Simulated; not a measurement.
RbH (Fm-3m) from a database structure (r2SCAN geometry), in the program:

```
Rb H
1.0
     0.00000    3.00209    3.00209
     3.00209    0.00000    3.00209
     3.00209    3.00209    0.00000
Rb H
1 1
Direct
  0.50000 0.50000 0.50000
  0.00000 0.00000 0.00000
```

G0W0@r2SCAN with 400 empty bands, a screening cutoff of 220 eV and a 6×6×6 mesh (PAW, contour deformation) gives 5.423 eV over the mesh points, from an r2SCAN gap of 3.323 eV; it sums over 405 bands with 411 plane waves in the screening and a wave cutoff of 500 eV. G0W0 values are finite-basis, finite-mesh values. The values are computed, spin-unpolarised, and not measurements.

Task: Estimate the gap with potentials of the kind norm-conserving.

Result: 5.429 eV (+0.006 eV), from a Kohn-Sham gap of 3.323 eV.

Task: Estimate the gap with starting point HSE06.

Result: 5.740 eV (+0.317 eV), from a Kohn-Sham gap of 3.907 eV.

Time and hardware: 3 timed runs behind this (inputs of 2 atoms) took 14 to 65 s of wall time each, on one NVIDIA H100 GPU, with 2 threads of AMD EPYC 7R13 (Zen 3). The hosts were shared, and the program was a development build.
